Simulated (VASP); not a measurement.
A run of VASP 6.6.1 is set up as follows.

File POSCAR:

```
LaN
1.0
    4.1362225300      0.0000000000      0.0000000000
   -2.0681112700      3.5820737900      0.0000000000
    0.0000000000      0.0000000000      5.9225931000
La N
2 2
Direct
    0.3333333302      0.6666666685      0.9975476603
    0.6666666708      0.3333333287      0.4975476603
    0.3333333302      0.6666666685      0.4124523395
    0.6666666708      0.3333333287      0.9124523395
```

The input INCAR.step1:

```
SYSTEM = LaN
PREC = Accurate
ENCUT = 520
ISMEAR = 0
SIGMA = 0.01
LREAL = .False.
LASPH = .True.
NELM = 100
NBANDS = 24
GGA = PE
ALGO = Normal
EDIFF = 1E-4
LWAVE = .True.
LCHARG = .False.
```

Contents of INCAR.step2:

```
SYSTEM = LaN
PREC = Accurate
ENCUT = 520
EDIFF = 1E-7
ISMEAR = 0
SIGMA = 0.01
LREAL = .False.
LASPH = .True.
NELM = 100
ALGO = Normal
ISIF = 2
LWAVE = .False.
LCHARG = .False.
METAGGA = R2SCAN
LMIXTAU = .True.
NBANDS = 24
ISTART = 1
```

File KPOINTS:

```
Automatic mesh
0
Gamma
  5 5 3
  0 0 0
```

Potentials or basis: VASP PAW PBE potentials, release 64 (La, N).

Run with:

```bash
$ cat potpaw_PBE.64/La/POTCAR potpaw_PBE.64/N/POTCAR > POTCAR
$ cp INCAR.step1 INCAR
$ mpirun -np 1 vasp_std > vasp.out
$ cp INCAR.step2 INCAR
$ mpirun -np 1 vasp_std > vasp.out
```

**Question.** What does it give for the band gap on the k mesh?

**Answer.** 1.53 eV, indirect (least direct gap 1.96 eV).

**Question.** Predict the pressure.

**Answer.** 0.0 GPa.

**Question.** Predict the largest force.

**Answer.** 0.024 eV/Å.

Forces in eV/Å, atoms in the order of the input:
```
La   0.000  0.000 -0.024
La   0.000  0.000 -0.024
N    0.000  0.000  0.024
N    0.000  0.000  0.024
```

Caveat: the PAW data sets were made with another functional, which shifts forces and pressure a little; spin-orbit coupling is left out, which moves the levels of the heavy elements; an odd mesh through Γ misses points on the zone boundary, where band edges often lie.

Run time: the r2SCAN single point behind this (4 atoms in its input) needed 3 min (wall time) on one MPI rank of Intel Xeon Platinum 8375C (Ice Lake). The host was shared, so the time is rough.
